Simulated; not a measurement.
# Zone-centre phonons of TlCl at 1 GPa: input and output

Computed with DFT LDA, scalar-relativistic, plane waves, PAW.

It can be run as:
```bash
dft run input.yaml --threads 1 --pin off --backend cpu --events-out ev --progress --plain --runs-dir out  # memory cap (--max-ram) not shown
```

Input (bare energies are in eV):
```yaml
crystal:
  lattice:
    - [0.0, 3.0657902983, 3.0657902983]
    - [3.0657902983, 0.0, 3.0657902983]
    - [3.0657902983, 3.0657902983, 0.0]
  atoms:
    - { symbol: Tl, position: [0.0, 0.0, 0.0] }
    - { symbol: Cl, position: [0.5, 0.5, 0.5] }
basis:
  ecutwfc: 420
kpoints:
  mp_grid: { grid: [8, 8, 8] }
hamiltonian:
  xc: lda
scf:
  occupations: { method: fixed }
output:
  eigenvalues: true
phonons:
  method: dfpt
  dielectric: true
  rigid_motions: translations
  eigenvectors: true
```

Results section of the output:
```
--- Phonons (Γ-DFPT): 2 representative perturbations + reference, on 59 of 512 k-points (Σ response iterations 6) ---
  k mesh reduced under 8 symmetry operations, with k and −k counted as one. Each operation leaves every solved perturbation unchanged. A smaller set is not considered because the run solves the response ...
  ASR residual: 2.401e-4 → 0.000e0 eV/Å²; symmetrization residual: 1.262e-5 eV/Å²
  ASR residual per site (eV/Å²): 2.40e-4 1.19e-4
  Γ frequencies (cm⁻¹): 0.00 0.00 0.00 99.37 99.37 99.37
  ε∞ (high-frequency dielectric tensor):
        5.414721     0.000000    -0.000000
        0.000000     5.414721     0.000000
       -0.000000     0.000000     5.414721
  ε⁰ (static dielectric tensor: ions relaxed, cell fixed):
       16.358500     0.000000    -0.000000
        0.000000    16.358500     0.000000
       -0.000000     0.000000    16.358500
  ε⁰ − ε∞ (ionic part):
       10.943779     0.000000    -0.000000
        0.000000    10.943779     0.000000
       -0.000000     0.000000    10.943779
  softest optical mode at Γ: 99.37 cm⁻¹; the repairs (sum rule, projections) moved no ω² at Γ by more than (1.22 cm⁻¹)²
  Born effective charges Z* (e; rows j = field, columns β = displacement):
    site 0:
         1.95531   -0.00000    0.00000
         0.00000    1.95531    0.00000
        -0.00000   -0.00000    1.95531
    site 1:
        -1.95531    0.00000   -0.00000
        -0.00000   -1.95531   -0.00000
         0.00000    0.00000   -1.95531
  Z* charge neutrality: 1.532e-3 e pre-enforcement
  solved inside a basis spanned on kpoints, on 8×8×8 k-points, its susceptibility summed on 12×12×12: ε∞ is read to err by 1.6e-2, Z* by 1.5e-2 e (field_mesh: kpoints solves on kpoints); Z* is corrected for ...
  optical modes at Γ without the LO–TO term, one row a degenerate level:
      ω (cm⁻¹) modes IR ((D/Å)²/amu)
         99.37      3             8.7592
  optical modes at Γ + LO–TO along q̂ = [1.0000, 0.0000, 0.0000]:
      ω (cm⁻¹) modes IR ((D/Å)²/amu)
         99.37      2             5.8394
        172.71      1             2.9197
  optical modes at Γ + LO–TO along q̂ = [0.0000, 1.0000, 0.0000]:
      ω (cm⁻¹) modes IR ((D/Å)²/amu)
         99.37      2             5.8394
        172.71      1             2.9197
  optical modes at Γ + LO–TO along q̂ = [0.0000, 0.0000, 1.0000]:
      ω (cm⁻¹) modes IR ((D/Å)²/amu)
         99.37      2             5.8394
        172.71      1             2.9197
```

Spin–orbit coupling is left out, which matters for heavy elements.

This rock-salt form isn't the usual stable structure of the compound.

Cost: the LDA phonon run behind this took 52 s (wall time) on one thread (processor not recorded). The program was a development build.
